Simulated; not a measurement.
Crystal: InTe.

```
Te In
1.0
     3.88236    0.00000    0.00000
     0.00000    3.88236    0.00000
     0.00000    0.00000    3.88236
Te In
1 1
Direct
  0.50000 0.50000 0.50000
  0.00000 0.00000 0.00000
```

The cell comes from a database or a generator and needn't be the stable form of this composition.

Program: an electronic-structure code. Alike in all runs: potentials or basis built-in PAW; no spin polarisation; cell as given; cutoff (eV) 420; smearing fermi-dirac 0.05 eV.

Problem. Order these runs on this cell by their pressure, lowest first.
A. level LDA; k mesh 7 × 7 × 7; points for each segment of the path 14; mesh quality not flagged
B. level HSE06 form with a typed share of exact exchange; k mesh 4 × 4 × 4; screening (1/Å) 0.2; share of exact exchange 0.25; mesh quality coarse
C. level revPBE; k mesh 7 × 7 × 7; points for each segment of the path 14; mesh quality not flagged

Solution. A (-3.7 GPa), B (-0.8 GPa), C (1.1 GPa).

Caveats: some runs use coarse meshes; the PAW data sets come from PBE, with cores solved anew for the run's functional, which leaves a small shift of forces and pressure; the thresholds are loose for stress (some runs).

Time and hardware: 3 timed runs behind this (inputs of 2 atoms) took 4.4 to 16 s of wall time each, on 2 threads of Intel Xeon Platinum 8223CL (Skylake/Cascade Lake) or Intel Xeon at 2.5 GHz (Skylake/Cascade Lake). The hosts were shared, and the program was a development build.
